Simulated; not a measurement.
A 5-atom cell of Li₂HfN₂ (P-3m1) from a materials database, relaxed with r2SCAN, was run under altered settings. All numbers are computed, without spin polarisation but where a row says otherwise.

```
CELL_PARAMETERS angstrom
3.24381 0.00000 0.00000
-1.62190 2.80922 0.00000
0.00000 0.00000 5.42288
ATOMIC_POSITIONS crystal
Li 0.66667 0.33333 0.38347
Li 0.33333 0.66667 0.61653
Hf 0.00000 0.00000 0.00000
N 0.66667 0.33333 0.77842
N 0.33333 0.66667 0.22158
```

The base run's other keys:
```yaml
kpoints:
  mp_grid: { grid: [6, 6, 2] }
hamiltonian:
  xc: hse06
scf:
  occupations: { method: fixed }
  n_extra_bands: 5
```

It takes 18 iterations with 967 plane waves at 420 eV and 14 k points, and leaves a mean stress of -0.50 GPa. The gap over this mesh is 2.931 eV. It ran on 4 threads of Arm Neoverse N1 (shared host).

Outcomes, with energy and stress as changes against the base:

| setting | outcome | ΔF (meV/atom) | Δ mean stress (GPa) | gap on the mesh (eV) | iterations | wall time |
| --- | --- | --- | --- | --- | --- | --- |
| PBE hybrid, exx coeff 0.2, unscreened | converged | – | +0.7 | 3.272 | 14 | 20 s |
| kpoints.mp_grid.grid: [5, 5, 5] | converged | +1.9 | 0.0 | 2.996 | 17 | 35 s |

A dash marks a value that wasn't obtained or can't be compared. Stress is positive in compression. The base took 22 s. The base's mesh is coarse for a hybrid, so its own values aren't converged.

- PBE hybrid, exx coeff 0.2, unscreened. That is 20 % exact exchange, at all ranges, against HSE06's 25 % screened at 0.208 1/Å. The mean stress moves by +0.7 GPa and the gap on the mesh by +0.341 eV (to 3.272). Totals of different functionals aren't comparable.
- kpoints.mp_grid.grid: [5, 5, 5]. The free energy moves by +1.9 meV an atom, the mean stress by 0.0 GPa and the gap on the mesh by +0.065 eV (to 2.996). The gap changes mostly because other points are sampled; a mesh that misses a band edge overestimates it. The mesh is too coarse.

Spin-orbit coupling is left out.

The stress of a hybrid is loosely converged in these runs.

The meshes of the hybrids are coarse, so their gaps aren't converged to the digits shown.
